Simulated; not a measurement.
Response of YS to small distortions

```yaml
crystal:
  lattice:
    - [0.00000, 2.76250, 2.76250]
    - [2.76250, 0.00000, 2.76250]
    - [2.76250, 2.76250, 0.00000]
  atoms:
    - { symbol: Y, position: [0.50000, 0.50000, 0.50000] }
    - { symbol: S, position: [0.00000, 0.00000, 0.00000] }
```

Atoms are numbered in the order listed.

Structure from Materials Project entry mp-1534 (possibly hypothetical), not relaxed further.

Spin polarisation is left out, and whether a magnetic state lies lower isn't shown here.

The calculation used DFT, LDA, all-electron PAW with datasets made for the crystal, scalar-relativistic.

Settings: a Γ-centred 10×10×10 k mesh, Fermi–Dirac smearing of 0.03 eV, cutoff 240 eV (chosen by the program for this cell), no spin polarisation.

The unchanged cell is at -5.71 GPa.

In a metal, stresses and small energies carry noise from the k mesh.

x, y and z are the Cartesian axes of the cell as listed; fractional coordinates follow a strain, and an engineering shear is twice the off-diagonal strain component.

(1) With this change (equal xy, yz and zx engineering shear strains of +1.5 %), what becomes of the energy and stress?

With z strained by +2 % at fixed volume: energy change +6 meV/atom; stress change (xx, yy, zz, yz, xz, xy) 1.89, 1.89, -3.16, 0.00, 0.00, 0.00 GPa, compression positive.

With atom 1 (Y) moved by (0.0300, 0.0000, 0.0000) Å: energy change +1 meV/atom; stress change (xx, yy, zz, yz, xz, xy) 0.12, 0.00, 0.00, 0.00, 0.00, 0.00 GPa, compression positive; change of the force on Y1 (-0.193, 0.000, 0.000) eV/Å.

(2) What force constant does this one finite step give for Y1 along its displacement (all its periodic images move with it)?

## Answers

(1) Energy change under 1 meV/atom; stress change (xx, yy, zz, yz, xz, xy) 0.01, 0.01, 0.01, -0.29, -0.29, -0.29 GPa, compression positive.

(2) k = −ΔF·u/|u|² = 6.42 eV/Å², so the force pulls the atom back.

Timing: 4 timed runs behind this (inputs of 2 atoms) took 8.8 to 14 s of wall time each, on one thread (processor not recorded). The program was a development build.
